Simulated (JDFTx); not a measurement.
Th:

```
CELL_PARAMETERS angstrom
-2.05500 2.05500 2.05500
2.05500 -2.05500 2.05500
2.05500 2.05500 -2.05500
ATOMIC_POSITIONS crystal
Th 0.00000 0.00000 0.00000
```

This isn't the form of Th at room conditions, which is fcc.

Base run:

```yaml
Program: JDFTx 1.7.0 (patched build)
Functional: RPBE
Potentials_or_basis: unnamed-code-NC-SR-PBE with smoothed tails
Cutoff: 952 eV
Density_cutoff: 3810 eV
k_mesh: 9 × 9 × 9
Occupations: fermi-dirac, width 0.05 eV
Spin: no spin polarisation
```

Its results: band gap on the k mesh none (metal or under the smearing width); pressure -2.0 GPa.

**Question.** After a change of settings the same cell gave: band gap on the k mesh none (metal or under the smearing width); pressure -6.3 GPa. Which change was it?
A. functional from RPBE to revPBE
B. functional from RPBE to PBEsol
C. functional from RPBE to LDA
D. functional from RPBE to BLYP

**Answer.** B.

PBEsol binds more tightly than RPBE, so the same cell stands under less pressure.

Caveats: the potentials were made for another functional, which shifts forces and pressure; spin-orbit coupling is left out, which moves the levels of the heavy elements.

Runs at the PBE level aren't shown here.

Timing: 6 timed runs behind this took 3.6 to 4.4 min of wall time each (median 3.8 min), on one thread of Arm Neoverse N1. Of these: PBEsol single point, 3.6 min; LDA single point, 3.8 min; RPBE single point, 4 min; BLYP single point, 4.4 min. The times give a sense of scale, and aren't a controlled comparison. The hosts were shared with other jobs, which can slow a run.
